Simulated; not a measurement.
**Response properties of SrHfN₂ (R-3m)**

The conventional cell has a = 3.320 Å, b = 3.320 Å, c = 17.584 Å, α = 90.00°, β = 90.00°, γ = 120.00°. Sr (atom 1) has 6 N at 2.60 Å as nearest neighbours. Around Hf (atom 2) lie 6 N at 2.24 Å. Around N (atom 3) lie 3 Hf at 2.24 Å.

The structure is one entry of a database and needn't be the stable phase. The program runs use the cell relaxed by PAW under their functional.

Q: How stiff is it? (PBEsol, all-electron LAPW, scalar-relativistic; a = 3.320, c = 17.584 Å; k mesh 12×12×12, strains of ±0.003, fixed occupations, basis error target 1 meV/atom)

A: Elastic moduli (Hill averages, relaxed ions; θ_D from sound speeds over directions): B = 167 GPa, G = 123 GPa, C11 = 337 GPa, C33 = 363 GPa, C44 = 112 GPa, ν = 0.205, θ_D = 511 K.

Q: How does it vibrate? (PBEsol, all-electron LAPW, scalar-relativistic; a = 3.320, c = 17.584 Å; k mesh 10×10×10, fixed occupations, basis error target 1 meV/atom; q mesh 1×1×1)

A: Harmonic phonons by finite displacements (no LO-TO term; negative means unstable): highest mode = 601 cm⁻¹, lowest optical at Γ = 93.8 cm⁻¹.

Q: How does it screen a field? (PBEsol, PAW on the program's default frozen-core files (fitted under PBE), scalar-relativistic; a = 3.320, c = 17.584 Å; k mesh 10×10×10, fixed occupations, cutoff 420 eV)

A: Dielectric response and Born charges by linear response (direction means): ε∞ = 11.33, largest |Z*| = 5.56 e, ε₀ = 116.9.

Known limits: no spin-orbit coupling on heavy atoms; the gap is tiny at this level, and band order or a closed gap can change these values; zone-boundary modes aren't tested (phonons, field response); frozen-core PAW files fitted under PBE, their cores solved anew for the functional of the run (field response); field response not resolved by the mesh (field response); semilocal gaps are low, so ε∞ comes out large.

Wall-clock times, where recorded: PBEsol phonon run (2 runs), 7 to 11 min each on one thread of AMD EPYC 9R45 (Zen 5); PBEsol elastic-constant run (4 atoms), 2.1 h on 2 threads of Arm Neoverse N1. Launch command of the longest: `dft run input.yaml --threads 2 --pin off --max-ram 5120MiB --backend cpu --events-out ev --progress --plain --runs-dir out`. This isn't a like-for-like benchmark. The hosts were shared, and the program was a development build.
